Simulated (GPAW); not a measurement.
## HgS: single point with PBE

The system is HgS.

```xyz
2
Lattice="0.0000 2.9259 2.9259 2.9259 0.0000 2.9259 2.9259 2.9259 0.0000" Properties=species:S:1:pos:R:3 pbc="T T T"
Hg    0.0000    0.0000    0.0000
S     4.3888    4.3888    4.3888
```

Measurements of this composition are mostly on another form, of space group No. 152.

```
Program             : GPAW 26.7.0
Task                : single point
Functional          : PBE
Potentials or basis : GPAW PAW data sets (gpaw-data 1.2.1)
Cutoff              : 600 eV
Basis               : pw
k mesh              : 8 × 8 × 8
Occupations         : gaussian, width 0.018 eV
Spin                : no spin polarisation
```

| Property | Result |
| --- | --- |
| Pressure | 4.8 GPa |
| Band gap on the k mesh | none (metal or under the smearing width) |

Levels at points of the mesh, in eV from the Fermi level:
| k point | band 10 | band 11 | band 12 | band 13 | band 14 |
| --- | --- | --- | --- | --- | --- |
| (0.00, 0.00, 0.00) | -0.35 | -0.01 | -0.01 | -0.01 | 6.01 |
| (0.50, 0.50, 0.00) | -4.83 | -2.34 | -2.34 | 3.32 | 3.42 |
| (0.50, 0.50, 0.50) | -5.47 | -0.99 | -0.99 | 1.69 | 6.74 |

Run time: 18 s on 1 thread of Arm Neoverse V1 (shared host), peak memory 0.16 GiB.

Spin-orbit coupling is left out, which matters for the levels of Hg.
